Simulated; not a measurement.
A run of the program:

input.yaml

```yaml
crystal:
  lattice:
    - [3.7020407656, 0.0, 0.0]
    - [-1.8510203828, 3.2060613488, 0.0]
    - [0.0, 0.0, 24.2556596153]
  atoms:
    - { symbol: S, position: [0.33333333, 0.66666666, 0.3092061861] }
    - { symbol: Hf, position: [0.66666667, 0.33333334, 0.3658648597] }
    - { symbol: Se, position: [0.0, 0.0, 0.4317548354] }
    - { symbol: S, position: [0.33333333, 0.66666666, 0.5682451646] }
    - { symbol: Hf, position: [0.66666667, 0.33333334, 0.6249038382] }
    - { symbol: Se, position: [0.0, 0.0, 0.6907938139] }
kpoints:
  mp_grid: { grid: [8, 8, 1] }
scf:
  occupations: { method: fermi_dirac, width: 0.05 }
hamiltonian:
  xc: pbe
  pseudopotentials: { kind: all_electron, lapw: { basis_error: 0.002 } }
output:
  forces: true
  stress: true
  eigenvalues: true
```

Potentials or basis: all-electron LAPW, scalar-relativistic.

The run is started by

```console
$ dft run input.yaml --threads 8 --pin off --max-ram 28672MiB --backend cpu --events-out ev --progress --plain --runs-dir out
```

Hardware: 8 threads of Intel(R) Xeon(R) Processor @ 2.50GHz (Skylake/Cascade Lake) (shared host).

Task: How long does it take, and how much memory?

Result: It took 41 s on 8 threads of Intel(R) Xeon(R) Processor @ 2.50GHz (Skylake/Cascade Lake), on a shared host, peak memory 1.3 GiB. Counts: scf iterations 12, plane waves 2655, k points 10, bands 96.
